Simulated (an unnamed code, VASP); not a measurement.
One calculation of HgS, two programs

```
Hg S
1.0
     0.00000    2.92585    2.92585
     2.92585    0.00000    2.92585
     2.92585    2.92585    0.00000
Hg S
1 1
Direct
  0.00000 0.00000 0.00000
  0.75000 0.75000 0.75000
```

Measurements of this composition are mostly on another form, of space group No. 152.

Alike in both runs: task single point; functional PBE; k mesh 8 × 8 × 8; occupations gaussian, width 0.018 eV; no spin polarisation.

|  | VASP | unnamed code |
| --- | --- | --- |
| version | VASP 6.6.1 | unnamed code |
| potentials or method | VASP PAW PBE potentials, release 64 (Hg, S) | unnamed-code PAW |
| plane-wave cutoff (eV) | 520 | 420 |
| valence electrons in the cell | 18 | 26 |

VASP gave:

| Item | Value |
| --- | --- |
| gap on the k mesh at the Fermi level (eV) | none |
| pressure (GPa) | 4.7 |

Question: Which values does the unnamed code return?

Answer: gap on the k mesh at the Fermi level (eV): none; pressure (GPa): 4.3.

A gap of «none» marks a metal or a gap that the smearing closes. The functional is the same, so the differences come from potentials, cutoffs and numerics. The two sets of potentials don't hold the same shells in valence.

Spin-orbit coupling is left out, which matters for the levels of Hg.

How long it took:

|  | VASP | unnamed code |
| --- | --- | --- |
| wall time | not given | 2.1 s |
| run on | 1 core | 2 threads |
| processor | AMD EPYC 7R13 (Zen 3) | Intel Xeon at 2.5 GHz (Skylake/Cascade Lake) |
| launch command | `mpirun -np 1 vasp_std > vasp.out` | `dft run input.yaml --threads 2 --pin off --max-ram 5632MiB --backend cpu --events-out ev --progress --plain --runs-dir out` |

Each run was timed once on a host shared with other jobs, which can slow it. A time includes anything else that the run computed. The unnamed code was a development build.
